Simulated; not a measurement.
Set up this calculation, as the native input.

* Task: band structure
* Functional: HSE06
* Potentials or basis: built-in PAW
* Cutoff: 420 eV (not typed: the program's choice for these potentials)
* k mesh: 4 × 4 × 6
* Occupations: fermi-dirac, width 0.05 eV
* Spin: no spin polarisation
* Path: [["G", "X", "M", "G", "Z", "R", "A", "Z"], ["X", "R"], ["M", "A"]]
* Points for each segment of the path: 4

LaN:

```
CELL_PARAMETERS angstrom
4.45848 0.00000 0.00000
0.00000 4.45848 0.00000
0.00000 0.00000 3.75611
ATOMIC_POSITIONS crystal
La 0.00000 0.50000 0.73851
La 0.50000 0.00000 0.26149
N 0.00000 0.00000 0.00000
N 0.50000 0.50000 0.00000
```

The cell comes from a database or a generator and needn't be the stable form of this composition.

These files were run (other wordings do the same):

input

```
crystal:
  lattice:
    - [4.458485, 0.0, 0.0]
    - [0.0, 4.458485, 0.0]
    - [0.0, 0.0, 3.756109]
  atoms:
    - { symbol: La, position: [0.0, 0.5, 0.73851] }
    - { symbol: La, position: [0.5, 0.0, 0.26149] }
    - { symbol: "N", position: [0.0, 0.0, 0.0] }
    - { symbol: "N", position: [0.5, 0.5, 0.0] }
hamiltonian:
  xc: hse06
  pseudopotentials: { kind: paw }
kpoints:
  mp_grid: { grid: [4, 4, 6] }
  band_path:
    path:
      - [[0.0, 0.0, 0.0], [0.0, 0.5, 0.0], [0.5, 0.5, 0.0], [0.0, 0.0, 0.0], [0.0, 0.0, 0.5], [0.0, 0.5, 0.5], [0.5, 0.5, 0.5], [0.0, 0.0, 0.5]]
      - [[0.0, 0.5, 0.0], [0.0, 0.5, 0.5]]
      - [[0.5, 0.5, 0.0], [0.5, 0.5, 0.5]]
    npoints: 4
scf:
  occupations: { method: fermi_dirac, width: 0.05 }
  n_extra_bands: 10
output:
  forces: true
  stress: true
  eigenvalues: true
  fatbands: false
  write_density: true
  write_potential: true
  elf: true
  volumetric_format: npy
```

Results of the run:

* Pressure: -2.0 GPa
* Largest force: 0.206 eV/Å
* Band gap on the k mesh: 2.44 eV, indirect (least direct gap 2.78 eV)
* Band gap along the path: 2.44 eV, indirect (least direct gap 2.78 eV)

Caveat: the magnetic or orbital state may not be the lowest; spin-orbit coupling is left out, which moves the levels of the heavy elements; the PAW data sets come from PBE, with cores solved anew for the run's functional, which leaves a small shift of forces and pressure; the thresholds are loose for stress.

Wall time 81 s on 1 × NVIDIA H100 80GB HBM3 with 2 threads of AMD EPYC 7R13 Processor (Zen 3) (shared host), peak memory 2.5 GiB.
